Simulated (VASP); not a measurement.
PbAu2:

```
CELL_PARAMETERS angstrom
0.00000 3.96350 3.96350
3.96350 0.00000 3.96350
3.96350 3.96350 0.00000
ATOMIC_POSITIONS crystal
Pb 0.75000 0.75000 0.75000
Pb 0.50000 0.50000 0.50000
Au 0.12500 0.62500 0.12500
Au 0.12500 0.12500 0.62500
Au 0.62500 0.12500 0.12500
Au 0.12500 0.12500 0.12500
```

Program: VASP 6.6.1. Alike in all runs: potentials or basis VASP PAW PBE potentials, release 64 (Pb_d, Au); no spin polarisation; cell as given; k mesh 6 × 6 × 6; cutoff (eV) 520.

**Question.** Order these runs on this cell by their pressure, lowest first.
A. level SCAN; smearing fermi-dirac 0.05 eV
B. level PBE; smearing gaussian 0.012 eV
C. level r2SCAN; smearing fermi-dirac 0.05 eV

**Answer.** A (1.9 GPa), C (4.8 GPa), B (7.1 GPa).

Caveats: the PAW data sets were made with another functional, which shifts forces and pressure a little (some runs).

Wall times with 6 atoms in the input: PBE single point, 60 s; r2SCAN band structure, 14 min; SCAN band structure, 20 min. They ran on one MPI rank of Intel Xeon 6975P-C (Granite Rapids). Each time covers all that its run computed. The hosts were shared with other jobs.
